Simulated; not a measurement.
**TaAl3: vibrations against volume**

The task, for TaAl3: follow the modes with volume.

Program: an electronic-structure code. Level of theory: DFT PBEsol, scalar-relativistic, plane waves, PAW. These are calculated values, not measurements.

3 further runs of the same task are left out: 3 set aside as unsound or not needed. Runs told in other sessions of the task aren't counted.

## Step 1: The system as given

Symmetry: I4/mmm, No. 139, tetragonal system. Conventional cell: a = 3.830 Å, b = 3.830 Å, c = 8.506 Å, α = 90.00°, β = 90.00°, γ = 90.00°. Around Ta (site symmetry 4/mmm) lie 12 Al at 2.71 to 2.86 Å. Al (site symmetry 4/mmm) is surrounded by 4 Ta at 2.71 Å and 8 Al at 2.86 Å. Al (site symmetry -4m2) has 8 Al at 2.71 to 2.86 Å and 4 Ta at 2.86 Å in its first shell of neighbours.

Coordinates:

```cif
data_structure
_symmetry_space_group_name_H-M 'I4/mmm'
_symmetry_Int_Tables_number 139
_cell_length_a 3.8301
_cell_length_b 3.8301
_cell_length_c 8.5061
_cell_angle_alpha 90.000
_cell_angle_beta 90.000
_cell_angle_gamma 90.000
_cell_volume 124.78
loop_
_atom_site_label
_atom_site_type_symbol
_atom_site_symmetry_multiplicity
_atom_site_Wyckoff_symbol
_atom_site_fract_x
_atom_site_fract_y
_atom_site_fract_z
_atom_site_occupancy
Ta1 Ta 2 b 0.50000 0.50000 0.00000 1
Al1 Al 2 a 0.00000 0.00000 0.00000 1
Al2 Al 4 d 0.00000 0.50000 0.25000 1
```

It is the result of an earlier relaxation at this level (volume 15.60 Å³/atom; gap on the mesh: none (metal)).

## Step 2: The cell at 0.98 of its volume

Input file input.yaml:

```yaml
crystal:
  lattice:
    - [-1.9021782851, 1.9021782851, 4.2245115333]
    - [1.9021782851, -1.9021782851, 4.2245115333]
    - [1.9021782851, 1.9021782851, -4.2245115333]
  atoms:
    - { symbol: Ta, position: [0.5, 0.5, 0.0] }
    - { symbol: Al, position: [0.0, 0.0, 0.0] }
    - { symbol: Al, position: [0.75, 0.25, 0.5] }
    - { symbol: Al, position: [0.25, 0.75, 0.5] }
basis:
  ecutwfc: 420
kpoints:
  mp_grid: { grid: [16, 16, 16] }
hamiltonian:
  xc: pbesol
scf:
  occupations: { method: fermi_dirac, width: 0.15 }
output:
  forces: true
  stress: true
  eigenvalues: true
relax:
  adjacent_minimum: "off"
  f_tol: 0.001
  max_steps: 60
  cell: { stress_tol: 0.01, fix: [volume] }
```

Started as:

```
$ dft run input.yaml --threads 1 --pin off --max-ram 3072MiB --backend cpu --events-out ev --progress --plain --runs-dir out
```

Standard output, shortened:

```text
Warning: RAYON_NUM_THREADS=1 ignored (pool sized by the plan → 1); use --threads N
band count auto-derived: 16 (N_el = 22.0; filled up to band 11; 15 by the electrons, moments and atoms)
[...]
Pseudopotentials: kind: paw
Pseudopotential: Ta, paw, valence charge 13, recommended cutoff 420 eV (normal), Ta.paw
Pseudopotential: Al, paw, valence charge 3, recommended cutoff 420 eV (normal), Al.paw
Functional definition: PBEsol
[...]
Crystal: 4 atoms, lattice volume = 61.142 Å³
Basis set: ecut = 420 eV, 1203 PW (Γ), exchange–correlation on 72×72×72 points (8 copies of the dense FFT grid, shifted against one another)
Bands: 16, of which v1, the nominal top of the filled ones, is band 11 counted from 1 (10 counted from 0)
Symmetry: 16 space group operations
Space group: I4/mmm (ITA 139), of the structure as read, at distance tolerance 3.9e-5 Å
k-points: 349 of 4096
[...]
SCF iter   1: F=—  HF=-11381.431642 eV  |F-HF|=—  |Δ(HF+E_count)|=         —  Δρ=3.02e-3  dr2=1.17e-2  ethr=1.77e-3  ⟨swp⟩=5.5  Hψ=32339  notcnv=0
[...]
the search or the solves at the SCF's close seem to have found levels that the self-consistency loop had missed (the run counts 1). By its estimate they hold under 1e-12 electrons; where the run keeps them, the occupations were computed again with them
[...]
SCF converged after 5 iterations
Free energy (F): -11381.429505 eV
[...]
E sigma→0 (E₀):  -11381.401470 eV
Entropy (-TS):   -0.056070 eV (-14.017 meV/atom)
Fermi energy:    12.153378 eV
[...]
--- Forces (eV/Å), atoms counted from 1 ---
  atom   1  Ta     0.00000000     0.00000000    -0.00000000
  atom   2  Al    -0.00000000     0.00000000    -0.00000000
  atom   3  Al     0.00000000     0.00000000     0.00000000
  atom   4  Al     0.00000000     0.00000000     0.00000000
[...]
--- Stress (GPa, compression-positive) ---
        2.899275      -0.000000       0.000000
       -0.000000       2.899275       0.000000
        0.000000       0.000000       2.898966
  P = ⅓ Tr σ = 2.8992 GPa (28.992 kbar)
--- Band table (eV; the first three rows and the last of 349) ---
  k-point 0: bands = ["-55.3942", "-22.0345", "-22.0345", "-21.8591", "1.0174", "8.0349", "9.0811", "9.1382", "9.8115", "9.8115", "12.2646", "13.4687", "13.4687", "13.9970", "14.0814", "16.6338"]
[...]
--- Relaxed structure (3 steps of the walk, 3 accepted, 1 SCFs on fresh bases) ---
  F+E_penalty+E_count = -11381.42950484 eV   max|allowed force component| = 1.475e-17 eV/Å   (the final SCF, on the basis selected at the relaxed cell)
  cell:  # Å, volume = 61.1419 Å³
    - [-1.902404183707497, 1.902404183707497, 4.223508324180032]
    - [1.902404183707497, -1.902404183707497, 4.223508324180032]
    - [1.902404183707497, 1.902404183707497, -4.223508324180032]
  atoms:
    - { symbol: Ta, position: [0.5, 0.5, 7.087119730178434e-36] }
    - { symbol: Al, position: [1.0084240465853376e-36, 8.601105859559005e-37, 2.2247019094415565e-36] }
    - { symbol: Al, position: [0.7500000000000001, 0.24999999999999997, 0.5000000000000001] }
    - { symbol: Al, position: [0.24999999999999997, 0.7500000000000001, 0.5000000000000001] }
```

Run time: 77 s. Hardware: 1 thread of Arm Neoverse V1, shared host; peak memory 0.59 GiB.

Relaxation path:

| step | E - E(step 1) (eV/cell) | largest force component (eV/Å) | pressure (GPa) | volume (Å³) |
| --- | --- | --- | --- | --- |
| 1 | 0.0000 | 0.0000 | 2.90 | 61.14 |
| 2 | 0.0000 | 0.0000 | 2.90 | 61.14 |
| 3 | 0.0000 | 0.0000 | 2.90 | 61.14 |
| 4 | 0.0000 | 0.0000 | 2.90 | 61.14 |

Step 1 is the start. Step 4 repeats the geometry before it on a plane-wave basis chosen anew for that cell, so its energy need not be comparable with the rows above.

Lengths and angles in the start's conventional setting:

|  | before | after | change |
| --- | --- | --- | --- |
| a (Å) | 3.804 | 3.805 | 0.0 % |
| b (Å) | 3.804 | 3.805 | 0.0 % |
| c (Å) | 8.449 | 8.447 | 0.0 % |
| volume (Å³/atom) | 15.29 | 15.29 | 0.0 % |
| shortest distance (Å) | 2.690 | 2.690 | 0.0 % |
| space group (0.01 Å) | I4/mmm | I4/mmm | same |

The run keeps the 16 symmetry operations of the start, so it could not have lowered the symmetry.

## Step 3: Phonons at Γ at 0.98 V

Input file input.yaml:

```yaml
crystal:
  lattice:
    - [-1.9024041837, 1.9024041837, 4.2235083242]
    - [1.9024041837, -1.9024041837, 4.2235083242]
    - [1.9024041837, 1.9024041837, -4.2235083242]
  atoms:
    - { symbol: Ta, position: [0.5, 0.5, 0.0] }
    - { symbol: Al, position: [0.0, 0.0, 0.0] }
    - { symbol: Al, position: [0.75, 0.25, 0.5] }
    - { symbol: Al, position: [0.25, 0.75, 0.5] }
basis:
  ecutwfc: 420
kpoints:
  mp_grid: { grid: [16, 16, 16] }
hamiltonian:
  xc: pbesol
scf:
  occupations: { method: fermi_dirac, width: 0.15 }
output:
  eigenvalues: true
phonons:
  method: dfpt
  eigenvectors: true
```

Started as:

```
$ dft run input.yaml --threads 1 --pin off --max-ram 3072MiB --backend cpu --events-out ev --progress --plain --runs-dir out
```

Standard output, shortened:

```text
Warning: RAYON_NUM_THREADS=1 ignored (pool sized by the plan → 1); use --threads N
band count auto-derived: 16 (N_el = 22.0; filled up to band 11; 15 by the electrons, moments and atoms)
zone centre: on kpoints.mp_grid the ground state, and the responses unless they are solved on pairs of k-points, stand on 621 of the mesh's 4096 k-points, reduced under 4 symmetry operations, with k and −k counted as one. Each operation leaves every solved displacement unchanged or reverses it
[...]
Pseudopotentials: kind: paw
Pseudopotential: Ta, paw, valence charge 13, recommended cutoff 420 eV (normal), Ta.paw
Pseudopotential: Al, paw, valence charge 3, recommended cutoff 420 eV (normal), Al.paw
Functional definition: PBEsol
[...]
Crystal: 4 atoms, lattice volume = 61.142 Å³
Basis set: ecut = 420 eV, 1203 PW (Γ), exchange–correlation on 72×72×72 points (8 copies of the dense FFT grid, shifted against one another)
[...]
SCF converged after 8 iterations
Free energy (F): -11381.429505 eV
[...]
E sigma→0 (E₀):  -11381.401470 eV
Entropy (-TS):   -0.056070 eV (-14.017 meV/atom)
Fermi energy:    12.153378 eV
[...]
--- Band table (eV; the first three rows and the last of 621) ---
  k-point 0: bands = ["-55.3942", "-22.0345", "-22.0345", "-21.8590", "1.0174", "8.0349", "9.0811", "9.1382", "9.8115", "9.8115", "12.2646", "13.4687", "13.4687", "13.9970", "14.0814", "16.6338"]
[...]
--- Phonons (Γ-DFPT): 6 representative perturbations + reference, on 621 of 4096 k-points (Σ response iterations 18) ---
  k mesh reduced under 4 symmetry operations, with k and −k counted as one. Each operation leaves every solved displacement unchanged or reverses it
  ASR residual: 4.607e-4 → 0.000e0 eV/Å²; symmetrization residual: 3.801e-6 eV/Å²
  ASR residual per site (eV/Å²): 4.61e-4 8.19e-6 1.37e-5 1.37e-5
  Γ frequencies (cm⁻¹): 0.00 0.00 0.00 168.48 214.90 214.90 296.03 325.56 345.45 345.45 370.87 370.87
  non-analytic LO–TO correction: not included (Born effective charges unavailable; polar crystals: no LO–TO splitting at Γ)
```

It took 7 min on 1 thread of Arm Neoverse V1, shared host; peak memory 2 GiB.

The optical modes at Γ, the three translations left out (i: imaginary):

| cm⁻¹ | modes |
| --- | --- |
| 168 | 1 |
| 215 | 2 |
| 296 | 1 |
| 326 | 1 |
| 345 | 2 |
| 371 | 2 |

## Step 4: The cell at 1.02 of its volume

Input file input.yaml:

```yaml
crystal:
  lattice:
    - [-1.9277139266, 1.9277139266, 4.2812231533]
    - [1.9277139266, -1.9277139266, 4.2812231533]
    - [1.9277139266, 1.9277139266, -4.2812231533]
  atoms:
    - { symbol: Ta, position: [0.5, 0.5, 0.0] }
    - { symbol: Al, position: [0.0, 0.0, 0.0] }
    - { symbol: Al, position: [0.75, 0.25, 0.5] }
    - { symbol: Al, position: [0.25, 0.75, 0.5] }
basis:
  ecutwfc: 420
kpoints:
  mp_grid: { grid: [16, 16, 16] }
hamiltonian:
  xc: pbesol
scf:
  occupations: { method: fermi_dirac, width: 0.15 }
output:
  forces: true
  stress: true
  eigenvalues: true
relax:
  adjacent_minimum: "off"
  f_tol: 0.001
  max_steps: 60
  cell: { stress_tol: 0.01, fix: [volume] }
```

Started as:

```
$ dft run input.yaml --threads 1 --pin off --max-ram 3072MiB --backend cpu --events-out ev --progress --plain --runs-dir out
```

Standard output, shortened:

```text
Warning: RAYON_NUM_THREADS=1 ignored (pool sized by the plan → 1); use --threads N
band count auto-derived: 16 (N_el = 22.0; filled up to band 11; 15 by the electrons, moments and atoms)
[...]
Pseudopotentials: kind: paw
Pseudopotential: Ta, paw, valence charge 13, recommended cutoff 420 eV (normal), Ta.paw
Pseudopotential: Al, paw, valence charge 3, recommended cutoff 420 eV (normal), Al.paw
Functional definition: PBEsol
[...]
Crystal: 4 atoms, lattice volume = 63.637 Å³
Basis set: ecut = 420 eV, 1275 PW (Γ), exchange–correlation on 72×72×72 points (8 copies of the dense FFT grid, shifted against one another)
Bands: 16, of which v1, the nominal top of the filled ones, is band 11 counted from 1 (10 counted from 0)
Symmetry: 16 space group operations
Space group: I4/mmm (ITA 139), of the structure as read, at distance tolerance 4.0e-5 Å
k-points: 349 of 4096
[...]
  P = ⅓ Tr σ = -2.6178 GPa (-26.178 kbar)
--- Band table (eV; the first three rows and the last of 349) ---
  k-point 0: bands = ["-56.0690", "-22.6813", "-22.6813", "-22.5060", "0.7144", "7.5741", "8.6011", "8.7351", "9.3523", "9.3523", "11.7222", "12.8529", "12.8529", "13.2408", "13.5246", "15.8490"]
[...]
--- Relaxed structure (3 steps of the walk, 3 accepted, 1 SCFs on fresh bases) ---
  F+E_penalty+E_count = -11381.43024552 eV   max|allowed force component| = 1.908e-17 eV/Å   (the final SCF, on the basis selected at the relaxed cell)
  cell:  # Å, volume = 63.6375 Å³
    - [-1.9274825118248715, 1.9274825118248715, 4.282251227756242]
    - [1.9274825118248715, -1.9274825118248715, 4.282251227756242]
    - [1.9274825118248715, 1.9274825118248715, -4.282251227756242]
  atoms:
    - { symbol: Ta, position: [0.49999999999999994, 0.49999999999999994, 6.780651506888629e-35] }
    - { symbol: Al, position: [5.073425503593347e-36, 5.249044078716238e-35, 5.756386629075254e-35] }
    - { symbol: Al, position: [0.75, 0.24999999999999997, 0.5] }
    - { symbol: Al, position: [0.24999999999999997, 0.75, 0.5] }
```

It took 78 s on 1 thread of Arm Neoverse V1, shared host; peak memory 0.61 GiB.

The steps of the relaxation:

| step | E - E(step 1) (eV/cell) | largest force component (eV/Å) | pressure (GPa) | volume (Å³) |
| --- | --- | --- | --- | --- |
| 1 | 0.0000 | 0.0000 | -2.62 | 63.64 |
| 2 | 0.0000 | 0.0000 | -2.62 | 63.64 |
| 3 | 0.0000 | 0.0000 | -2.62 | 63.64 |
| 4 | 0.0000 | 0.0000 | -2.62 | 63.64 |

Step 1 is the start. Step 4 repeats the geometry before it on a plane-wave basis chosen anew for that cell, so its energy need not be comparable with the rows above.

Lengths and angles in the start's conventional setting:

|  | before | after | change |
| --- | --- | --- | --- |
| a (Å) | 3.855 | 3.855 | 0.0 % |
| b (Å) | 3.855 | 3.855 | 0.0 % |
| c (Å) | 8.562 | 8.565 | 0.0 % |
| volume (Å³/atom) | 15.91 | 15.91 | 0.0 % |
| shortest distance (Å) | 2.726 | 2.726 | 0.0 % |
| space group (0.01 Å) | I4/mmm | I4/mmm | same |

The run keeps the 16 symmetry operations of the start, so it could not have lowered the symmetry.

## Step 5: Phonons at Γ at 1.02 V

Input file input.yaml:

```yaml
crystal:
  lattice:
    - [-1.9274825118, 1.9274825118, 4.2822512278]
    - [1.9274825118, -1.9274825118, 4.2822512278]
    - [1.9274825118, 1.9274825118, -4.2822512278]
  atoms:
    - { symbol: Ta, position: [0.5, 0.5, 0.0] }
    - { symbol: Al, position: [0.0, 0.0, 0.0] }
    - { symbol: Al, position: [0.75, 0.25, 0.5] }
    - { symbol: Al, position: [0.25, 0.75, 0.5] }
basis:
  ecutwfc: 420
kpoints:
  mp_grid: { grid: [16, 16, 16] }
hamiltonian:
  xc: pbesol
scf:
  occupations: { method: fermi_dirac, width: 0.15 }
output:
  eigenvalues: true
phonons:
  method: dfpt
  eigenvectors: true
```

Started as:

```
$ dft run input.yaml --threads 1 --pin off --max-ram 3072MiB --backend cpu --events-out ev --progress --plain --runs-dir out
```

Standard output, shortened:

```text
Warning: RAYON_NUM_THREADS=1 ignored (pool sized by the plan → 1); use --threads N
band count auto-derived: 16 (N_el = 22.0; filled up to band 11; 15 by the electrons, moments and atoms)
zone centre: on kpoints.mp_grid the ground state, and the responses unless they are solved on pairs of k-points, stand on 621 of the mesh's 4096 k-points, reduced under 4 symmetry operations, with k and −k counted as one. Each operation leaves every solved displacement unchanged or reverses it
[...]
Pseudopotentials: kind: paw
Pseudopotential: Ta, paw, valence charge 13, recommended cutoff 420 eV (normal), Ta.paw
Pseudopotential: Al, paw, valence charge 3, recommended cutoff 420 eV (normal), Al.paw
Functional definition: PBEsol
[...]
Crystal: 4 atoms, lattice volume = 63.637 Å³
Basis set: ecut = 420 eV, 1275 PW (Γ), exchange–correlation on 72×72×72 points (8 copies of the dense FFT grid, shifted against one another)
[...]
SCF converged after 8 iterations
Free energy (F): -11381.430246 eV
[...]
E sigma→0 (E₀):  -11381.399444 eV
Entropy (-TS):   -0.061602 eV (-15.401 meV/atom)
Fermi energy:    11.608324 eV
[...]
--- Band table (eV; the first three rows and the last of 621) ---
  k-point 0: bands = ["-56.0690", "-22.6813", "-22.6813", "-22.5060", "0.7144", "7.5741", "8.6011", "8.7351", "9.3523", "9.3523", "11.7222", "12.8529", "12.8529", "13.2408", "13.5246", "15.8490"]
[...]
--- Phonons (Γ-DFPT): 6 representative perturbations + reference, on 621 of 4096 k-points (Σ response iterations 18) ---
  k mesh reduced under 4 symmetry operations, with k and −k counted as one. Each operation leaves every solved displacement unchanged or reverses it
  ASR residual: 4.146e-4 → 0.000e0 eV/Å²; symmetrization residual: 2.677e-6 eV/Å²
  ASR residual per site (eV/Å²): 4.15e-4 1.24e-5 1.49e-5 1.49e-5
  Γ frequencies (cm⁻¹): 0.00 0.00 0.00 158.79 200.11 200.11 277.03 301.20 323.74 323.74 348.19 348.19
  non-analytic LO–TO correction: not included (Born effective charges unavailable; polar crystals: no LO–TO splitting at Γ)
```

It took 7.1 min on 1 thread of Arm Neoverse V1, shared host; peak memory 2.1 GiB.

The optical modes at Γ, the three translations left out (i: imaginary):

```
cm⁻¹  modes
 159      1
 200      2
 277      1
 301      1
 324      2
 348      2
```

## Step 6: Mode Grüneisen parameters

γ = −d ln ν / d ln V from the cells at 0.98 and 1.02 of the volume, modes matched by rank (crossings can mismatch them); frequencies in cm⁻¹:

```csv
0.98 V,V,1.02 V,γ
168,164,159,1.48
215,207,200,1.78
296,286,277,1.66
326,313,301,1.94
345,334,324,1.62
371,359,348,1.58
```

The strained cells stand under 2.90 and -2.62 GPa, so B = −dP/d ln V ≈ 138 GPa.

## Step 7: Summary of results

| quantity | value |
| --- | --- |
| optical modes at Γ at 0.98 V | 168 to 371 cm⁻¹ |
| optical modes at Γ at 1.02 V | 159 to 348 cm⁻¹ |
| bulk modulus from the two pressures | 138 GPa |
| mode Grüneisen parameters | 1.48 to 1.94, mean 1.67 |

Every real mode has a positive γ; these are zone-centre modes alone. Spin-orbit coupling is left out for Ta. In a metal such response values depend on mesh and smearing, which were not converged here.
